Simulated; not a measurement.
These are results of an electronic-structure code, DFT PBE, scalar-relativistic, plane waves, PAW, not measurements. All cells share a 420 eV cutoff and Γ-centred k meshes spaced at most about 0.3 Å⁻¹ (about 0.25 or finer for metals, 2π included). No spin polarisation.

Each guess is relaxed in cell and atoms at zero pressure, on a coarse mesh first where it starts far from rest and then on a converged one. The steps can't lower the symmetry of the start, but it can rise. Energies are static (0 K, no zero-point motion).

This guess for NaAu2 isn't its lowest structure:

Space group P-3m1 (No. 164). a = 3.350 Å, b = 3.350 Å, c = 7.443 Å, α = 90.00°, β = 90.00°, γ = 120.00°
```tsv
atom	site	symmetry	x	y	z
Na	1a	-3m.	0.0000	0.0000	0.0000
Au	2d	3m.	0.3333	0.6667	0.3602
```

Question: Where does the relaxation end?

Answer: P-3m1 at 24.1 Å³/atom → P-3m1 at 18.9 Å³/atom. Conventional cell: a = 2.964 Å, c = 7.461 Å. Na has 6 Na at 2.96 Å and 6 Au at 3.01 Å; Au has 9 Au at 2.96–3.04 Å and 3 Na at 3.01 Å.

```
Na Au
1.0
     2.96449    0.00000    0.00000
    -1.48224    2.56732    0.00000
     0.00000    0.00000    7.46084
Na Au
1 2
Direct
  0.00000 0.00000 0.00000
  0.33333 0.66667 0.33130
  0.66667 0.33333 0.66870
```

Question: Compare it with the lowest NaAu2 structure at this level.

Answer: It lies 262 meV/atom above the lowest of the 3 forms computed, a structure that the Crystallography Open Database (COD) lists, of the cubic Laves (C15) type. Space group Fd-3m (No. 227), cubic, a = 7.941 Å. Na has 12 Au at 3.29 Å and 4 Na at 3.44 Å; Au is surrounded by 6 Au at 2.81 Å and 6 Na at 3.29 Å. That form has 20.9 Å³/atom and no gap on its mesh, nor has the guess's end. Counting all near atoms (those within 1.25 times the shortest distance at each site; a plus sign parts nearer from farther groups), the guess's end has Na 12, Au 12 and the lowest form has Na 16, Au 6+6.

Spin–orbit coupling, which can matter for Au, is left out. Some structure types and database cells were kept out of the candidates from the start, so a known form may be missing.
